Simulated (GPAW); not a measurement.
Runs of GPAW 26.7.0 on C. The cell holds a slab with vacuum, 2 atoms: a = 2.456 Å, b = 2.456 Å, c = 8.524 Å, α = 90.00°, β = 90.00°, γ = 120.00°. 

```csv
level,exact-exchange share,gap on the mesh (eV)
PBEh(alpha),0.35,6.47
PBEh(alpha),0.2,(a)
PBE0,0.25,5.79
PBEh(alpha),0.5,7.49
PBEh(alpha),0.1,(b)
```

Alike in all rows: task single point; potentials or basis GPAW PAW data sets (gpaw-data 1.2.1), pw; no spin polarisation; cell as given; k mesh 4 × 4 × 1; cutoff (eV) 600; smearing fermi-dirac 0.05 eV; the mesh is coarse, so values aren't converged.

Estimate the missing entries.

(a) 5.44; (b) 4.76.

Caveats: all runs use coarse meshes.

A k mesh can miss the band edges.

Time and hardware: 5 timed runs behind this (inputs of 2 atoms) took 15 to 19 s of wall time each (median 16 s), on 4 MPI ranks of Arm Neoverse V2. The hosts were shared with other jobs, which can slow a run.
